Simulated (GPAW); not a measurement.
# K2S (Fm-3m) in GPAW: G0W0 quasiparticle levels with LDA

Aim: the G0W0 quasiparticle levels of K2S with LDA.

Program: GPAW 26.7.0. These are calculated values, not measurements. Logs are shortened: lines on timing, memory, paths and dates and some standing lists are left out, and cuts for length are marked. The log counts tension as positive stress, the text compression.

## (1) The crystal as given

It takes space group Fm-3m (No. 225, cubic). Conventional cell: a = 7.414 Å, b = 7.414 Å, c = 7.414 Å, α = 90.00°, β = 90.00°, γ = 90.00°. Around K (site symmetry -43m) lie 4 S at 3.21 Å. S (site symmetry m-3m) has 8 K at 3.21 Å as nearest neighbours.

The cell is a database's computed one.

## (2) G0W0 quasiparticle levels, LDA

The input, run.py:

```python
import json
import numpy as np
from ase import Atoms
from ase.dft.bandgap import bandgap
from ase.io import write
from gpaw import GPAW, PW
from gpaw.response.g0w0 import G0W0

atoms = Atoms(['K', 'K', 'S'],
              cell=[[0.0, 3.7069394613, 3.7069394613],
                    [3.7069394613, 0.0, 3.7069394613],
                    [3.7069394613, 3.7069394613, 0.0]],
              scaled_positions=[[0.25, 0.25, 0.25],
                                [0.75, 0.75, 0.75],
                                [0.0, 0.0, 0.0]],
              pbc=True)

calc = GPAW(mode=PW(450),
            xc='LDA',
            kpts={'size': (2, 2, 2), 'gamma': True},
            occupations={'name': 'fermi-dirac', 'width': 0.001},
            nbands=22,
            convergence={'density': 1e-06},
            maxiter=150,
            txt='gpaw.txt')
atoms.calc = calc
energy = atoms.get_potential_energy()
calc.write('gs.gpw')
write('result.traj', atoms)
print(f'Energy: {energy:.6f} eV')
print('Fermi level:', round(calc.get_fermi_level(), 4), 'eV')
print(f'Gap: {bandgap(calc)[0]:.4f} eV, direct: {bandgap(calc, direct=True)[0]:.4f} eV')

calc.diagonalize_full_hamiltonian(nbands=308)
calc.write('full.gpw', mode='all')

ibz = calc.get_ibz_k_points()
gap, vbm, cbm = bandgap(calc, output=None)
gap, direct, _ = bandgap(calc, direct=True, output=None)
gamma = int(np.abs(ibz).sum(1).argmin())
kpts = sorted({gamma, vbm[1], cbm[1], direct[1]})
gw = G0W0(calc='full.gpw',
          filename='gw',
          ecut=120,
          ecut_extrapolation=True,
          relbands=(-2, 2),
          kpts=kpts,
          integrate_gamma='WS',
          ppa=True)
gw.calculate()
results = {mode: {key: np.asarray(r[key]).tolist() for key in ['f', 'eps', 'vxc', 'exx', 'sigma', 'Z', 'qp', 'sigma_eskn']}
           for mode, r in gw.all_results.items()}
json.dump({'kpts': ibz[kpts].tolist(), 'results': results}, open('gw.json', 'w'))
for mode, r in results.items():
    f, qp = np.array(r['f']), np.array(r['qp'])
    print(mode, 'quasiparticle energies (eV):')
    print(qp.round(3))
    print(mode, 'gap:', round(qp[f < 0.5].min() - qp[f > 0.5].max(), 4), 'eV')
```

Potentials or basis: the program's PAW data sets (release 1.2.1) made for this functional, pw.

Started as:

```
$ OMP_NUM_THREADS=1 python run.py
```

gpaw.txt:

```text
__  _  _
 | _ |_)|_||  |
 |__||  | ||/\| - 26.7.0

Input parameters:
  mode=PW(ecut=450.00000000000006),
  convergence={'density': 1e-06},
  kpts=MonkhorstPack(size=(2, 2, 2), gamma=True),
  maxiter=150,
  nbands=22,
  occupations=Occupations(name='fermi-dirac', width=0.001),
  xc=XC(name='LDA')

Diagonalizing LCAO Hamiltonian
Converting LCAO to pw mode

                        K

             K

       S

Atoms  # Å, Bohr magnetons
|   | symbol |        x |        y |        z |    initial magnetic moments |
|---|--------|----------|----------|----------|-----------------------------|
| 0 |      K | 1.853470 | 1.853470 | 1.853470 | ( 0.0000,  0.0000,  0.0000) |
| 1 |      K | 5.560409 | 5.560409 | 5.560409 | ( 0.0000,  0.0000,  0.0000) |
| 2 |      S | 0.000000 | 0.000000 | 0.000000 | ( 0.0000,  0.0000,  0.0000) |

Unit cell  # Å
| periodic |        x |        y |        z |  lengths |    angles |
|----------|----------|----------|----------|----------|-----------|
|      yes | 0.000000 | 3.706939 | 3.706939 | 5.242404 | 60.000000 |
|      yes | 3.706939 | 0.000000 | 3.706939 | 5.242404 | 60.000000 |
|      yes | 3.706939 | 3.706939 | 0.000000 | 5.242404 | 60.000000 |

Number of symmetries: 48
Symmetry operations  # r_c * U_cc + t_c -> r_c
|    | kind |            matrix            |
|----|------|------------------------------|
|  0 |  σ   |  1, 0, 0,  1, 0,-1,  1,-1, 0 |
|  1 |  C2  |  1, 0, 0,  1,-1, 0,  1, 0,-1 |
|  2 |  E   |  1, 0, 0,  0, 1, 0,  0, 0, 1 |
|  3 |  σ   |  1, 0, 0,  0, 0, 1,  0, 1, 0 |
|  4 |  C4  |  1, 0,-1,  1, 0, 0,  1,-1, 0 |
|  5 |  S6  |  1, 0,-1,  1,-1, 0,  1, 0, 0 |
|  6 |  σ   |  1, 0,-1,  0, 1,-1,  0, 0,-1 |
|  7 |  C3  |  1, 0,-1,  0, 0,-1,  0, 1,-1 |
|  8 |  S6  |  1,-1, 0,  1, 0, 0,  1, 0,-1 |
|  9 |  C4  |  1,-1, 0,  1, 0,-1,  1, 0, 0 |
| 10 |  C3  |  1,-1, 0,  0,-1, 1,  0,-1, 0 |
| 11 |  σ   |  1,-1, 0,  0,-1, 0,  0,-1, 1 |
| 12 |  σ   |  0, 1, 0,  1, 0, 0,  0, 0, 1 |
| 13 |  C4  |  0, 1, 0,  0, 1,-1, -1, 1, 0 |
| 14 |  C3  |  0, 1, 0,  0, 0, 1,  1, 0, 0 |
| 15 |  S6  |  0, 1, 0, -1, 1, 0,  0, 1,-1 |
| 16 |  C2  |  0, 1,-1,  1, 0,-1,  0, 0,-1 |
| 17 |  σ   |  0, 1,-1,  0, 1, 0, -1, 1, 0 |
| 18 |  S4  |  0, 1,-1,  0, 0,-1,  1, 0,-1 |
| 19 |  C4  |  0, 1,-1, -1, 1, 0,  0, 1, 0 |
| 20 |  C3  |  0, 0, 1,  1, 0, 0,  0, 1, 0 |
| 21 |  σ   |  0, 0, 1,  0, 1, 0,  1, 0, 0 |
| 22 |  S6  |  0, 0, 1,  0,-1, 1, -1, 0, 1 |
| 23 |  C4  |  0, 0, 1, -1, 0, 1,  0,-1, 1 |
| 24 |  S4  |  0, 0,-1,  1, 0,-1,  0, 1,-1 |
| 25 |  C3  |  0, 0,-1,  0, 1,-1,  1, 0,-1 |
| 26 |  C2  |  0, 0,-1,  0,-1, 0, -1, 0, 0 |
| 27 |  S6  |  0, 0,-1, -1, 0, 0,  0,-1, 0 |
| 28 |  S4  |  0,-1, 1,  1,-1, 0,  0,-1, 0 |
| 29 |  C4  |  0,-1, 1,  0, 0, 1, -1, 0, 1 |
| 30 |  C2  |  0,-1, 1,  0,-1, 0,  1,-1, 0 |
| 31 |  σ   |  0,-1, 1, -1, 0, 1,  0, 0, 1 |
| 32 |  C3  |  0,-1, 0,  1,-1, 0,  0,-1, 1 |
| 33 |  S6  |  0,-1, 0,  0, 0,-1, -1, 0, 0 |
| 34 |  S4  |  0,-1, 0,  0,-1, 1,  1,-1, 0 |
| 35 |  C2  |  0,-1, 0, -1, 0, 0,  0, 0,-1 |
| 36 |  C2  | -1, 1, 0,  0, 1, 0,  0, 1,-1 |
| 37 |  S6  | -1, 1, 0,  0, 1,-1,  0, 1, 0 |
| 38 |  S4  | -1, 1, 0, -1, 0, 1, -1, 0, 0 |
| 39 |  C3  | -1, 1, 0, -1, 0, 0, -1, 0, 1 |
| 40 |  S6  | -1, 0, 1,  0, 0, 1,  0,-1, 1 |
| 41 |  C2  | -1, 0, 1,  0,-1, 1,  0, 0, 1 |
| 42 |  C3  | -1, 0, 1, -1, 1, 0, -1, 0, 0 |
| 43 |  S4  | -1, 0, 1, -1, 0, 0, -1, 1, 0 |
| 44 |  C2  | -1, 0, 0,  0, 0,-1,  0,-1, 0 |
| 45 |  i   | -1, 0, 0,  0,-1, 0,  0, 0,-1 |
| 46 |  σ   | -1, 0, 0, -1, 1, 0, -1, 0, 1 |
| 47 |  C2  | -1, 0, 0, -1, 0, 1, -1, 1, 0 |

BZ-sampling:
  Number of BZ points: 8
  Number of IBZ points: 3

  Monkhorst-Pack size: [2, 2, 2]
  Monkhorst-Pack shift: [0.25, 0.25, 0.25]

K-points  # in reciprocal-cell coordinates
|   |                                coordinates |     weight |
|---|--------------------------------------------|------------|
| 0 | (  0.00000000,   0.00000000,   0.00000000) | 0.12500000 |
| 1 | (  0.50000000,   0.50000000,   0.00000000) | 0.37500000 |
| 2 | (  0.50000000,   0.50000000,   0.50000000) | 0.50000000 |

Plane wave coefficients: 2229
Cutoff: 450.00000000000006 eV

Spin-components: 1 (collinear spins)
Bands:           22
Projectors:      15
Spin-degeneracy: 2
Datatype:        complex128

Parallelization:
  kpt:    1
  domain: 1
  band:   1

Density:
  Valence electrons: 24.0
  Components: 1
  Grid points: [27 27 27]
  Charge: 0.0  # |e|

Potential:
  Grid points: [27 27 27]

species:
  K:
    name:    Potassium
    Z:       19.0
    valence: 9
    core:    10
    charge:  0.0  # [|e|]
    compensation charges:
      type: gauss
      rc: 0.35  # [Å]
      lmax: 2
    cutoffs:
      filter: 1.91  # [Å]
      core: 1.27  # [Å]
    projectors
    | kind |    occ | energy [eV] | rcut [Å] |
    |------|--------|-------------|----------|
    |   3s |  2.000 |     -35.177 |    1.122 |
    |   4s |  1.000 |      -2.428 |    1.122 |
    |   3p |  6.000 |     -18.839 |    1.106 |
    |    p |        |       8.373 |    1.106 |
    |    d |        |       0.000 |    0.937 |

    Using partial waves for K as LCAO basis

  S:
    name:    Sulfur
    Z:       16.0
    valence: 6
    core:    10
    charge:  0.0  # [|e|]
    compensation charges:
      type: gauss
      rc: 0.24  # [Å]
      lmax: 2
    cutoffs:
      filter: 1.77  # [Å]
      core: 1.66  # [Å]
    projectors
    | kind |    occ | energy [eV] | rcut [Å] |
    |------|--------|-------------|----------|
    |   3s |  2.000 |     -17.278 |    0.974 |
    |   3p |  4.000 |      -7.106 |    0.979 |
    |    s |        |       9.933 |    0.974 |
    |    p |        |      20.105 |    0.979 |
    |    d |        |       0.000 |    0.900 |

    Using partial waves for S as LCAO basis

Reference energy: -43505.923914  # eV

eigensolver:
  PPCG
  Converge bands: occupied
  niter=2

density mixing:
  MSR1-Mixer
  Pratt-step length: 0.05
  Maximum mixing coefficient: 0.75
  Old densities: 10
  SVD Regularization: 0.005
  Good broyden scale: 1.0
  Trust region scale: 1.0
  Backstep threshold: 4.0
  History deletion threshold: 6.0
  Fourier metric: weight=20.0, sigma=0.015

occupation numbers:
  Fermi-Dirac:
    width: 0.0010  # eV

poisson solver:
  ecut: 3600.0000000000005  # eV

xc functional:
  name: None

convergence criteria:
- Maximum integral of absolute [dens]ity change: 1e-06 electrons / valence electron
- Maximum [total energy] change in last 3 cyles: 0.0005 eV / valence electron
- Maximum integral of absolute [eigenst]ate change: 4e-08 eV^2 / valence electron
maximum number of iterations: 150

SCF iterations
|iter     | |      energy | eigst |  dens |
|---------|-|-------------|-------|-------|
|iter:   1| |  -11.962728 | -0.19 |       |
|iter:   2| |  -11.673491 | -2.21 | -1.06 |
|iter:   3| |  -10.668680 | -1.50 | -1.11 |
|iter:   4| |  -10.638574 | -2.82 | -1.53 |
|iter:   5| |  -10.634970 | -3.79 | -1.89 |
|iter:   6| |  -10.635028c| -5.07 | -2.57 |
|iter:   7| |  -10.635042c| -6.44 | -3.25 |
|iter:   8| |  -10.635042c| -7.60c| -3.85 |
|iter:   9| |  -10.635042c| -8.31c| -5.16 |
|iter:  10| |  -10.635042c| -9.12c| -5.51 |
|iter:  11| |  -10.635042c| -9.88c| -6.70c|

Converged in 11 steps
Energy contributions relative to reference atoms: (reference = -43505.923914)

Energy contributions:
  Kinetic:          -1.615804
  Coulomb:           3.778749
  Zero:             -1.267776
  External:          0.000000
  Xc:              -11.530211
  Entropy:          -0.000000
  Spinorbit:         0.000000
  ----------------------------
  Free energy:     -10.635042
  Extrapolated:    -10.635042

dipole moment: (-23.701093, -23.701093, -23.701093)  # |e|*Ang

Fermi level: 1.403
Eigenvalues  # (at kpt = [0.000, 0.000, 0.000])
| band index |      eig [eV] | occ [0-2] |
|------------|---------------|-----------|
|          0 |       -27.784 |     2.000 |
|        ... |               |           |
|          4 |       -11.612 |     2.000 |
|          5 |       -11.365 |     2.000 |
|          6 |       -11.365 |     2.000 |
|          7 |       -11.365 |     2.000 |
|          8 |        -8.399 |     2.000 |
|          9 |         0.946 |     2.000 |
[... 8 lines left out ...]
|         18 |         9.233 |     0.000 |
|         19 |         9.233 |     0.000 |
|        ... |               |           |
|         21 |        10.950 |     0.000 |

Gap: 2.045 eV
Transition (v -> c):
  (s=0, k=1, n=11, [0.50, 0.50, 0.00]) -> (s=0, k=0, n=12, [0.00, 0.00, 0.00])
Direct/indirect transitions are different
Direct gap: 2.247 eV
Transition at: (s=0, k=0, n=11, [0.00, 0.00, 0.00])
# Writing to gs.gpw (mode='')

Matrix size: 2229x2229
# Writing to full.gpw (mode='all')
```

gw.w.txt:

```text
FrequencyGridDescriptor(from 0.000+0.000j to 0.000+27.211j eV, 2 points)
FrequencyGridDescriptor(from 0.000+0.000j to 0.000+27.211j eV, 2 points)

BZ k-points: Symmetries present (total): 48

8 k-points: 2 x 2 x 2 Monkhorst-Pack grid + [1/4,1/4,1/4]
3 k-points in the irreducible part of the Brillouin zone
[... 141 lines left out ...]
  12   0.000   3.193  -7.712  -3.855  -3.243  -0.196   0.836   3.707
  13   0.000   6.350  -9.670  -4.318  -3.707  -0.203   0.831   7.718

k-point 1 (1): (0.500, 0.500, 0.000)                GW
band       f     eps     vxc     exx   sigma  dsigma       Z      qp
                                                                   GW
  10   1.000   1.148 -13.850 -17.048   1.421  -0.280   0.781  -0.240
  11   1.000   1.148 -13.850 -17.048   1.421  -0.280   0.781  -0.240
  12   0.000   4.377  -6.761  -2.906  -3.190  -0.190   0.841   4.937
  13   0.000   6.127  -9.375  -4.331  -3.675  -0.205   0.830   7.263
```

It took 3.2 min on 1 thread of Arm Neoverse V1, shared host; peak memory 0.6 GiB.

The run converged, but some of its settings lie outside the range that counts as converged, so its numbers aren't taken as properties of the crystal.

Results:

- Free energy: -10.6350 eV
- Band gap on the k mesh, mean-field level: 2.05 eV, indirect (least direct gap 2.25 eV)
- Quasiparticle gap: 3.95 eV
- Least direct quasiparticle gap: 4.12 eV

Caveat: the k mesh is coarse (spacing up to 0.73 Å⁻¹), so the values aren't converged; the quasiparticle gap is taken among the few k points that were corrected; the k mesh is too small for a converged quasiparticle gap; the long-wavelength limit can be off by a per cent or two.
